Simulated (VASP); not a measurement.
Te2W:

```
Te W
1.0
     3.56155    0.00000    0.00000
    -1.78077    3.08439    0.00000
     0.00000    0.00000   14.84723
Te W
4 2
Direct
  0.33333 0.66667 0.87082
  0.66667 0.33333 0.12918
  0.66667 0.33333 0.37082
  0.33333 0.66667 0.62918
  0.33333 0.66667 0.25000
  0.66667 0.33333 0.75000
```

Measurements of this composition are mostly on another form, of space group No. 31.

```yaml
Program: VASP 6.6.1
Task: relaxation of cell and atoms
Functional: PBE
Dispersion: D3(BJ)
Potentials_or_basis: VASP PAW PBE potentials, release 64 (Te, W_sv)
Cutoff: 600 eV
k_mesh: 9 × 9 × 2
Occupations: gaussian, width 0.03 eV
Spin: no spin polarisation
```

At the start: pressure -1.7 GPa; volume 27.18 Å³/atom.

**Question.** Where does the relaxation end?

**Answer.** Over 12 steps the energy falls by 33.4 meV/atom and the volume is 24.25 Å³/atom (-10.8 %); space group P6_3/mmc (No. 194, to 0.05 Å).

Step by step:
```
step  energy change (eV)  largest force (eV/Å)  pressure (GPa)  volume (Å³)
   1              0.0000                0.2808           -1.66       163.10
   2             -0.0386                0.6074            1.48       156.52
   3             -0.0406                0.5458            0.88       157.69
   4             -0.0697                0.1809           -0.11       156.44
   5             -0.0701                0.1276           -0.25       156.25
   6             -0.0901                0.1237           -0.26       155.15
   7             -0.1446                0.1147           -0.21       151.82
   8             -0.1993                0.0772            0.50       145.12
   9             -0.1737                0.4097           -2.31       147.19
  10             -0.2002                0.0033            0.05       145.44
  11             -0.2002                0.0044            0.03       145.45
  12             -0.2003                0.0052            0.03       145.53
```

Final structure:
```xyz
6
Lattice="3.4989 0.0000 0.0000 -1.7495 3.0301 0.0000 0.0000 0.0000 13.7263" Properties=species:S:1:pos:R:3 pbc="T T T"
Te    0.0000    2.0201   12.1219
Te    1.7495    1.0100    1.6044
Te    1.7495    1.0100    5.2588
Te    0.0000    2.0201    8.4676
W     0.0000    2.0201    3.4316
W     1.7495    1.0100   10.2948
```

Timing: the PBE+D3(BJ) cell relaxation behind this (6 atoms in its input) needed 12 min (wall time) on one MPI rank of AMD EPYC 9R45 (Zen 5). Command: `mpirun -np 1 vasp_std > vasp.out`. The host was shared with other jobs.
